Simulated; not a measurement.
# HfBrN: ab initio molecular dynamics

This session takes HfBrN and sets out to run short molecular dynamics at set temperatures.

Method: DFT PBEsol, scalar-relativistic, plane waves, PAW.

## Step 1: The structure to begin with

Symmetry: R-3m, No. 166, trigonal system. The conventional cell has a = 3.605 Å, b = 3.605 Å, c = 30.197 Å, α = 90.00°, β = 90.00°, γ = 120.00°. Hf (site symmetry 3m) is surrounded by 4 N at 2.12 to 2.14 Å and 3 Br at 2.87 Å. Br (site symmetry 3m) has 3 Hf at 2.87 Å as nearest neighbours. N (site symmetry 3m) has 4 Hf at 2.12 to 2.14 Å as nearest neighbours.

As a file:

```cif
data_structure
_symmetry_space_group_name_H-M 'P 1'
_symmetry_Int_Tables_number 1
_cell_length_a 10.2787
_cell_length_b 10.2787
_cell_length_c 10.2787
_cell_angle_alpha 20.197
_cell_angle_beta 20.197
_cell_angle_gamma 20.197
_cell_volume 113.26
loop_
_atom_site_label
_atom_site_type_symbol
_atom_site_fract_x
_atom_site_fract_y
_atom_site_fract_z
_atom_site_occupancy
Hf1 Hf 0.20923 0.20923 0.20923 1
Hf2 Hf 0.79077 0.79077 0.79077 1
Br1 Br 0.39200 0.39200 0.39200 1
Br2 Br 0.60800 0.60800 0.60800 1
N1 N 0.13823 0.13823 0.13823 1
N2 N 0.86177 0.86177 0.86177 1
```

Source of the structure: the Materials Project (structure only).

## Step 2: Quick check of gap, pressure and forces

input.yaml

```yaml
crystal:
  lattice:
    - [1.8022550443, 1.040532435, 10.0658249692]
    - [-1.8022550443, 1.040532435, 10.0658249692]
    - [0.0, -2.0810648699, 10.0658249692]
  atoms:
    - { symbol: Hf, position: [0.20923088, 0.20923088, 0.20923088] }
    - { symbol: Hf, position: [0.79076912, 0.79076912, 0.79076912] }
    - { symbol: Br, position: [0.39200148, 0.39200148, 0.39200148] }
    - { symbol: Br, position: [0.60799852, 0.60799852, 0.60799852] }
    - { symbol: "N", position: [0.13823176, 0.13823176, 0.13823176] }
    - { symbol: "N", position: [0.86176824, 0.86176824, 0.86176824] }
basis:
  ecutwfc: 420
kpoints:
  mp_grid: { grid: [6, 6, 6] }
hamiltonian:
  xc: pbesol
scf:
  occupations: { method: gaussian, width: 0.1 }
output:
  forces: true
  stress: true
  eigenvalues: true
```

Launch:

```console
$ dft run input.yaml --threads 4 --pin off --max-ram 5120MiB --backend cpu --events-out ev --progress --plain --runs-dir out
```

The log of the run (excerpt; [...] marks lines left out):

```text
Warning: RAYON_NUM_THREADS=4 ignored (pool sized by the plan → 4); use --threads N
[...]
Pseudopotentials: kind: paw
Pseudopotential: Hf, paw, valence charge 26, recommended cutoff 420 eV (normal), Hf.paw
Pseudopotential: Br, paw, valence charge 7, recommended cutoff 420 eV (normal), Br.paw
Pseudopotential: N, paw, valence charge 5, recommended cutoff 420 eV (normal), N.paw
Functional definition: PBEsol
[...]
Crystal: 6 atoms, lattice volume = 113.259 Å³
Basis set: ecut = 420 eV, 2181 PW (Γ), FFT grids on a1−a3, a2−a3, a3, exchange–correlation on 50×50×144 points (8 copies of the dense FFT grid, shifted against one another)
Bands: 46, of which v1, the nominal top of the filled ones, is band 38 counted from 1 (37 counted from 0)
Symmetry: 12 space group operations
Space group: R-3m (ITA 166), of the structure as read, at distance tolerance 4.8e-5 Å
k-points: 32 of 216
[...]
SCF iter   1: F=—  HF=-37436.432754 eV  |F-HF|=—  |Δ(HF+E_count)|=         —  Δρ=9.01e-3  dr2=1.33e-1  ethr=1.77e-3  ⟨swp⟩=6.1  Hψ=5423  notcnv=0
[...]
SCF iter   8: F=-37436.400762 eV  HF=-37436.400762 eV  |F-HF|=4.51e-8  |Δ(HF+E_count)|=   1.08e-6  Δρ=4.33e-6  dr2=3.62e-8  ethr=1.32e-10  ⟨swp⟩=8.9  Hψ=7595  notcnv=0
[...]
SCF converged after 8 iterations
Free energy (F): -37436.400762 eV
[...]
E sigma→0 (E₀):  -37436.400762 eV
Fermi energy:    11.095353 eV
[...]
--- Forces (eV/Å), atoms counted from 1 ---
  atom   1  Hf     0.00000000     0.00000000     0.03428666
  atom   2  Hf     0.00000000    -0.00000000    -0.03428666
  atom   3  Br     0.00000000     0.00000000     0.13658774
  atom   4  Br     0.00000000    -0.00000000    -0.13658774
  atom   5  N      0.00000000    -0.00000000    -0.05969438
  atom   6  N      0.00000000     0.00000000     0.05969438
[...]
--- Stress (GPa, compression-positive) ---
       -1.261848       0.000000       0.000000
        0.000000      -1.261848       0.000000
        0.000000       0.000000      -0.930449
  P = ⅓ Tr σ = -1.1514 GPa (-11.514 kbar)
--- Band table (eV; the first three rows and the last of 32) ---
[...]
```

Run time: 2.6 s. Hardware: 4 threads of Arm Neoverse V2, shared host; peak memory 0.51 GiB.

The cell is taken as given, not relaxed at this level.

## Step 3: Reference: the perfect supercell

input.yaml

```yaml
crystal:
  lattice:
    - [0.0, -6.2431946098, 0.0]
    - [5.4067651329, -3.1215973049, 0.0]
    - [0.0, -2.0810648699, 10.0658249692]
  atoms:
    - { symbol: Hf, position: [0.4574357867, 0.6666666667, 0.62769264] }
    - { symbol: Hf, position: [0.1241024533, 0.3333333333, 0.62769264] }
    - { symbol: Hf, position: [0.79076912, 0.0, 0.62769264] }
    - { symbol: Hf, position: [0.8758975467, 0.6666666667, 0.37230736] }
    - { symbol: Hf, position: [0.5425642133, 0.3333333333, 0.37230736] }
    - { symbol: Hf, position: [0.20923088, 1.0, 0.37230736] }
    - { symbol: Br, position: [0.2746651867, 0.6666666667, 0.17600444] }
    - { symbol: Br, position: [0.9413318533, 0.3333333333, 0.17600444] }
    - { symbol: Br, position: [0.60799852, 0.0, 0.17600444] }
    - { symbol: Br, position: [0.0586681467, 0.6666666667, 0.82399556] }
    - { symbol: Br, position: [0.7253348133, 0.3333333333, 0.82399556] }
    - { symbol: Br, position: [0.39200148, 1.0, 0.82399556] }
    - { symbol: "N", position: [0.5284349067, 0.6666666667, 0.41469528] }
    - { symbol: "N", position: [0.1951015733, 0.3333333333, 0.41469528] }
    - { symbol: "N", position: [0.86176824, 1.0, 0.41469528] }
    - { symbol: "N", position: [0.8048984267, 0.6666666667, 0.58530472] }
    - { symbol: "N", position: [0.4715650933, 0.3333333333, 0.58530472] }
    - { symbol: "N", position: [0.13823176, 1.0, 0.58530472] }
  symmetry: { detect: false }
basis:
  ecutwfc: 420
kpoints:
  mp_grid: { grid: [2, 2, 2], shift: [0.5, 0.5, 0.5] }
hamiltonian:
  xc: pbesol
scf:
  occupations: { method: gaussian, width: 0.1 }
output:
  forces: true
  stress: true
  eigenvalues: true
```

Launch:

```console
$ dft run input.yaml --threads 4 --pin off --max-ram 5120MiB --backend cpu --events-out ev --progress --plain --runs-dir out
```

The log of the run (excerpt; [...] marks lines left out):

```text
Warning: RAYON_NUM_THREADS=4 ignored (pool sized by the plan → 4); use --threads N
[...]
Pseudopotentials: kind: paw
Pseudopotential: Hf, paw, valence charge 26, recommended cutoff 420 eV (normal), Hf.paw
Pseudopotential: Br, paw, valence charge 7, recommended cutoff 420 eV (normal), Br.paw
Pseudopotential: N, paw, valence charge 5, recommended cutoff 420 eV (normal), N.paw
Functional definition: PBEsol
[...]
Crystal: 18 atoms, lattice volume = 339.777 Å³
Basis set: ecut = 420 eV, 6673 PW (Γ), exchange–correlation on 90×90×144 points (8 copies of the dense FFT grid, shifted against one another)
Bands: 137, of which v1, the nominal top of the filled ones, is band 114 counted from 1 (113 counted from 0)
Symmetry: 1 space group operations
k-points: 4 of 8 (time reversal used)
[...]
SCF iter   1: F=—  HF=-112309.318295 eV  |F-HF|=—  |Δ(HF+E_count)|=         —  Δρ=9.07e-3  dr2=4.05e-1  ethr=1.77e-3  ⟨swp⟩=6.0  Hψ=1987  notcnv=0
[...]
SCF iter   9: F=-112309.220818 eV  HF=-112309.220818 eV  |F-HF|=1.77e-8  |Δ(HF+E_count)|=   1.81e-7  Δρ=1.87e-6  dr2=1.30e-8  ethr=4.39e-11  ⟨swp⟩=12.0  Hψ=2552  notcnv=0
[...]
SCF converged after 9 iterations
Free energy (F): -112309.220818 eV
[...]
E sigma→0 (E₀):  -112309.220818 eV
Fermi energy:    11.240819 eV
[...]
--- Forces (eV/Å), atoms counted from 1 ---
  atom   1  Hf    -0.02325991    -0.01354705     0.02781321
  atom   2  Hf    -0.02326320    -0.01351203     0.02780344
  atom   3  Hf    -0.02329166    -0.01353237     0.02781768
  atom   4  Hf     0.02326319     0.01351985    -0.02779899
  atom   5  Hf     0.02326615     0.01354378    -0.02782407
  atom   6  Hf     0.02328509     0.01352772    -0.02781176
  atom   7  Br    -0.00275867    -0.00161479     0.13516819
  atom   8  Br    -0.00275834    -0.00161545     0.13516821
[...]
--- Stress (GPa, compression-positive) ---
       -1.307800       0.008681      -0.071526
        0.008681      -1.318808      -0.043277
       -0.071526      -0.043277      -0.914007
  P = ⅓ Tr σ = -1.1802 GPa (-11.802 kbar)
--- Band table (eV) ---
[...]
```

Wall time 5.9 s (4 threads of Arm Neoverse V2, shared host); peak memory 1.1 GiB.

## Step 4: Molecular dynamics, 200 K

17 steps of 4 fs with no thermostat (constant energy), velocities drawn for 200 K, at 1.00 times the reference volume.

Edit input.yaml of step 3 so:

```diff
@@ -24,3 +24,2 @@
     - { symbol: "N", position: [0.13823176, 1.0, 0.58530472] }
-  symmetry: { detect: false }
 basis:
@@ -32,3 +31,5 @@
 scf:
-  occupations: { method: gaussian, width: 0.1 }
+  occupations: { method: fermi_dirac, width: 0.02 }
+  lower_state_search: "off"
+  convergence: { dr2_threshold: 1.0e-07 }
 output:
@@ -36,2 +37,8 @@
   stress: true
-  eigenvalues: true
+md:
+  timestep: 4.0
+  n_steps: 17
+  ensemble: nve
+  temperature: 200.0
+  initial_velocities: maxwell_boltzmann
+  seed: 31809
```

Launch:

```console
$ dft run input.yaml --threads 4 --pin off --max-ram 5120MiB --backend cpu --events-out ev --progress --plain --runs-dir out
```

The log of the run (excerpt; [...] marks lines left out):

```text
Warning: md: disabling space-group detection — thermal motion breaks the input geometry's symmetry, so no spatial operation reduces the k-mesh or symmetrises the density; time reversal is kept, so that k and −k are solved as one point where they differ and the mesh holds both, and exact [...]
Warning: output.stress: scf.convergence.dr2_threshold = 1e-7 eV (the SCF's general default) is looser than the 1.8e-9 eV advised for a printed stress (1e-10 eV for each atom of the cell: 18). What an SCF threshold leaves in a stress goes as its square root, and in the free energy as the [...]
Warning: RAYON_NUM_THREADS=4 ignored (pool sized by the plan → 4); use --threads N
[...]
Pseudopotentials: kind: paw
Pseudopotential: Hf, paw, valence charge 26, recommended cutoff 420 eV (normal), Hf.paw
Pseudopotential: Br, paw, valence charge 7, recommended cutoff 420 eV (normal), Br.paw
Pseudopotential: N, paw, valence charge 5, recommended cutoff 420 eV (normal), N.paw
Functional definition: PBEsol
[...]
Crystal: 18 atoms, lattice volume = 339.777 Å³
Basis set: ecut = 420 eV, 6673 PW (Γ), exchange–correlation on 90×90×144 points (8 copies of the dense FFT grid, shifted against one another)
Bands: 137, of which v1, the nominal top of the filled ones, is band 114 counted from 1 (113 counted from 0)
Symmetry: 1 space group operations
k-points: 4 of 8 (time reversal used)
[...]
SCF iter   1: F=—  HF=-112309.319119 eV  |F-HF|=—  |Δ(HF+E_count)|=         —  Δρ=9.07e-3  dr2=4.13e-1  ethr=1.77e-3  ⟨swp⟩=7.0  Hψ=2050  notcnv=0  defer=4
[...]
md step     0: t =     0.00 fs  T =   200.0 K  F+E_penalty+E_count = -112309.22081803 eV  E_kin = 0.439484 eV  conserved = -112308.78133403 eV  P_inst = -1.0339 GPa  (9 SCF iters)
[...]
md step     4: t =    16.00 fs  T =   115.3 K  F+E_penalty+E_count = -112309.02793969 eV  E_kin = 0.253378 eV  conserved = -112308.77456151 eV  P_inst = -1.0054 GPa  (7 SCF iters)
[...]
md step     5: t =    20.00 fs  T =   122.4 K  F+E_penalty+E_count = -112309.04612362 eV  E_kin = 0.268974 eV  conserved = -112308.77714941 eV  P_inst = -1.0375 GPa  (4 SCF iters)
SCF iter   1: F=—  HF=-112309.063892 eV  |F-HF|=—  |Δ(HF+E_count)|=         —  Δρ=1.38e-4  dr2=7.45e-5  ethr=1.08e-7  ⟨swp⟩=5.2  Hψ=1678  notcnv=0  defer=40
[...]
```

## Step 5: The log goes on: dynamics (nve) at 200 K, volume x 1.0

The log, continued (excerpt; [...] marks lines left out):

```text
[...]
SCF iter   2: F=—  HF=-112309.063979 eV  |F-HF|=—  |Δ(HF+E_count)|=   8.63e-5  Δρ=3.64e-5  dr2=2.59e-6  ethr=3.27e-8  ⟨swp⟩=2.0  Hψ=941  notcnv=0  defer=40
[...]
md step     6: t =    24.00 fs  T =   129.6 K  F+E_penalty+E_count = -112309.06397828 eV  E_kin = 0.284778 eV  conserved = -112308.77920024 eV  P_inst = -1.0619 GPa  (4 SCF iters)
[...]
md step     9: t =    36.00 fs  T =    82.3 K  F+E_penalty+E_count = -112308.95661509 eV  E_kin = 0.180800 eV  conserved = -112308.77581542 eV  P_inst = -0.9522 GPa  (4 SCF iters)
[...]
md step    12: t =    48.00 fs  T =    58.1 K  F+E_penalty+E_count = -112308.90526226 eV  E_kin = 0.127598 eV  conserved = -112308.77766386 eV  P_inst = -0.7502 GPa  (4 SCF iters)
[...]
Free energy (F): -112308.935181 eV
[...]
E sigma→0 (E₀):  -112308.935181 eV
Fermi energy:    11.272280 eV
[...]
--- Forces (eV/Å), atoms counted from 1 ---
  atom   1  Hf     0.48066482    -0.57222557     0.01156282
  atom   2  Hf    -0.73279499     0.00947990    -0.48216934
  atom   3  Hf    -0.05875567    -0.05588188     0.20551595
  atom   4  Hf     0.28147664     0.80829218     0.19611765
  atom   5  Hf    -0.10966545    -0.10594218     0.64531372
  atom   6  Hf    -0.45274814    -0.18143552     0.37240865
  atom   7  Br    -0.06659695    -0.60851715    -0.31678075
  atom   8  Br    -0.24538978     0.16215271     0.19959793
[...]
--- Stress (GPa, compression-positive) ---
       -1.215367       0.116330       0.672206
        0.116330      -0.732960      -0.477658
        0.672206      -0.477658      -0.050874
  P = ⅓ Tr σ = -0.6664 GPa (-6.664 kbar)
--- MD trajectory: 17 steps, t = 0.0 → 68.0 fs ---
  final state: T = 72.0 K   F+E_penalty+E_count = -112308.93518082 eV   E_kin = 0.158210 eV
  conserved energy: peak-to-peak 7.285e-3 eV (4.047e-4 eV/atom) over 68.0 fs
```

Run time: 96 s. Hardware: 4 threads of Arm Neoverse V2, shared host; peak memory 1.2 GiB.

## Step 6: Traces and frames

Step by step (energy changes from step 0; pressure with its kinetic part):

| time (fs) | T (K) | potential (meV/atom) | conserved (meV/atom) | pressure (GPa) |
| --- | --- | --- | --- | --- |
| 0.0 | 200 | 0.0 | 0.00 | -1.0 |
| 4.0 | 186 | 1.8 | 0.08 | -1.0 |
| 8.0 | 153 | 6.0 | 0.27 | -1.0 |
| 12.0 | 125 | 9.6 | 0.40 | -1.0 |
| 16.0 | 115 | 10.7 | 0.38 | -1.0 |
| 20.0 | 122 | 9.7 | 0.23 | -1.0 |
| 24.0 | 130 | 8.7 | 0.12 | -1.1 |
| 28.0 | 123 | 9.5 | 0.13 | -1.1 |
| 32.0 | 104 | 11.9 | 0.22 | -1.0 |
| 36.0 | 82 | 14.7 | 0.31 | -1.0 |
| 40.0 | 68 | 16.4 | 0.31 | -0.9 |
| 44.0 | 62 | 17.1 | 0.25 | -0.8 |
| 48.0 | 58 | 17.5 | 0.20 | -0.8 |
| 52.0 | 50 | 18.5 | 0.22 | -0.7 |
| 56.0 | 41 | 19.7 | 0.29 | -0.6 |
| 60.0 | 38 | 20.2 | 0.36 | -0.6 |
| 64.0 | 49 | 18.8 | 0.35 | -0.6 |
| 68.0 | 72 | 15.9 | 0.24 | -0.6 |

Frames as positions (Å) and forces (eV/Å):

```xyz
18
Lattice="0.000 -6.243 0.000 5.407 -3.122 0.000 0.000 -2.081 10.066" Properties=species:S:1:pos:R:3:forces:R:3 pbc="T T T" time_fs=44.0 T_K=62
Hf    3.567   -6.203    6.331    0.782   -0.419   -0.828
Hf    1.847   -3.120    6.368   -0.887    0.110   -0.874
Hf    0.010   -6.232    6.299   -0.169   -0.088    0.002
Hf    3.580   -8.382    3.763    0.817    1.182   -0.149
Hf    1.822   -5.203    3.707   -0.161   -0.149    0.223
Hf    5.458   -5.222    3.747   -0.958    0.280    0.045
Br    3.629   -4.067    1.821    0.009   -0.519   -0.308
Br    1.851   -7.324    1.752   -0.271    0.222    0.086
Br   -0.070   -4.193    1.773    0.345    0.081    0.042
Br    3.578   -4.080    8.297    0.058   -0.395   -0.007
Br    1.747   -7.317    8.229    0.148    0.267    0.392
Br    5.338   -7.307    8.299    0.202    0.183   -0.070
N     3.598   -6.252    4.125    0.087    0.124    0.606
N     1.796   -3.116    4.123    0.266   -0.575    0.776
N     5.445   -9.360    4.210   -0.227   -0.221   -0.639
N     3.600   -8.297    5.892   -0.079   -0.221    0.151
N     1.790   -5.186    5.881    0.384    0.279    0.187
N     5.433   -5.211    5.879   -0.347   -0.142    0.366
18
Lattice="0.000 -6.243 0.000 5.407 -3.122 0.000 0.000 -2.081 10.066" Properties=species:S:1:pos:R:3:forces:R:3 pbc="T T T" time_fs=68.0 T_K=72
Hf    3.575   -6.200    6.315    0.481   -0.572    0.012
Hf    1.836   -3.117    6.373   -0.733    0.009   -0.482
Hf    0.010   -6.230    6.288   -0.059   -0.056    0.206
Hf    3.595   -8.372    3.771    0.281    0.808    0.196
Hf    1.830   -5.213    3.698   -0.110   -0.106    0.645
Hf    5.454   -5.230    3.755   -0.453   -0.181    0.372
Br    3.637   -4.060    1.825   -0.067   -0.609   -0.317
Br    1.859   -7.333    1.754   -0.245    0.162    0.200
Br   -0.079   -4.197    1.780    0.403    0.163    0.085
Br    3.569   -4.067    8.299    0.140   -0.395    0.042
Br    1.729   -7.312    8.224    0.116    0.324    0.398
Br    5.318   -7.307    8.294    0.268    0.098   -0.025
N     3.610   -6.234    4.183   -0.021   -0.193   -0.427
N     1.829   -3.177    4.197   -0.305    0.561   -0.341
N     5.423   -9.392    4.180    0.256    0.133   -0.107
N     3.585   -8.305    5.908    0.452   -0.117   -0.217
N     1.834   -5.151    5.894   -0.723   -0.656   -0.056
N     5.397   -5.245    5.909    0.321    0.627   -0.183
```

Pair distribution functions g(r) over the second half, up to half the cell's height:

| r (Å) | Hf-N |
| --- | --- |
| 1.95 | 0.0 |
| 2.05 | 9.9 |
| 2.15 | 28.2 |
| 2.25 | 1.6 |
| 2.35 | 0.0 |
| 2.45 | 0.0 |
| 2.55 | 0.0 |

## Step 7: What came out

```
                                                quantity                        value
               mean temperature, second half (200 K run)            58 K, spread 14 K
                  mean pressure, second half (200 K run)                     -0.7 GPa
mean potential energy above the perfect cell (200 K run)                  18 meV/atom
       mean square move, first to last frame (200 K run)  Br 0.01, Hf 0.00, N 0.00 Å²
      largest change of the conserved energy (200 K run)                0.40 meV/atom
```

What this shows: Over the second half of the 200 K run the temperature averages 58 K, with a standard deviation of 14 K; without a thermostat part of the starting kinetic energy has gone into potential energy. The conserved energy moves by 0.40 meV/atom, 1.6 % of the kinetic energy at the starting temperature, which is small. Among the stored frames no atom gets farther than 0.1 Å from its first place (drift of the whole removed), against a shortest distance of 2.12 Å, so within this short run the atoms stay near their sites. The time step is on the long side for these atoms. A harmonic crystal at 58 K would hold 7 meV/atom of potential energy; the run holds 18. Spin-orbit coupling is left out, which matters for the bands of Hf. Layers here are held mostly by dispersion, which this level lacks, so their spacing and the stiffness across them are unreliable there.
